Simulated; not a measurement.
Crystal: EuZn2Sb2.

```
Eu Sb Zn
1.0
     4.51087    0.00000    0.00000
    -2.25543    3.90652    0.00000
     0.00000    0.00000    7.52255
Eu Sb Zn
1 2 2
Cartesian
  0.0000 0.0000 0.0000
  0.0000 2.6043 2.0117
  2.2554 1.3022 5.5108
  0.0000 2.6043 4.8031
  2.2554 1.3022 2.7194
```

The cell is a database's computed one.

| Property | Result |
| --- | --- |
| Program | unnamed code |
| Task | relaxation of cell and atoms |
| Functional | r2SCAN |
| Dispersion | rVV10 |
| Potentials or basis | built-in PAW |
| Cutoff | 500 eV (not typed: the program's choice for these potentials) |
| k mesh | 7 × 7 × 4 |
| Occupations | fermi-dirac, width 0.05 eV |
| Spin | collinear spin, ferromagnetic start |
| Starting moments | [7.0, 0.0, 0.0, 0.0, 0.0] μB |

At the start: volume 26.51 Å³/atom.

Task: Where does the relaxation end?

Result: It ends after 5 steps and the volume is 25.89 Å³/atom (-2.3 %); space group P-3m1 (No. 164, to 0.05 Å); moment 6.96 μB per cell.

Step by step:
```csv
step,energy change (eV),largest force (eV/Å),volume (Å³)
1,0.0000,0.0360,132.56
2,-0.0110,0.0239,128.31
3,-0.0133,0.0056,129.52
4,-0.0133,0.0031,129.47
5,-0.0126,0.0031,129.47
```

Final structure:
```
Eu Sb Zn
1.0
     4.48963    0.00000    0.00000
    -2.24482    3.88814    0.00000
     0.00000    0.00000    7.41686
Eu Sb Zn
1 2 2
Direct
  0.00000 0.00000 0.00000
  0.33333 0.66667 0.26519
  0.66667 0.33333 0.73481
  0.33333 0.66667 0.63800
  0.66667 0.33333 0.36200
```

Caveat: the magnetic or orbital state may not be the lowest; the plane-wave basis is chosen anew once the cell has moved, so the energies of steps on either side of that aren't comparable; a cell with one magnetic atom can't hold antiferromagnetic order, which such compounds often take; without U or exact exchange the f levels are misplaced, which can close gaps and shift moments and volumes; pairwise dispersion overbinds metals, which lowers pressure and volume; the PAW data sets come from PBE, with cores solved anew for the run's functional, which leaves a small shift of forces and pressure.

Time and hardware: the run behind this (5 atoms in its input) took 99 s (wall time) on 2 threads of Intel Xeon 6975P-C (Granite Rapids), with a peak memory of 1.3 GiB. Launch command: `dft run input.yaml --threads 2 --pin off --max-ram 5632MiB --backend cpu --events-out ev --progress --plain --runs-dir out`. The host was shared, so the time is rough. The program was a development build.
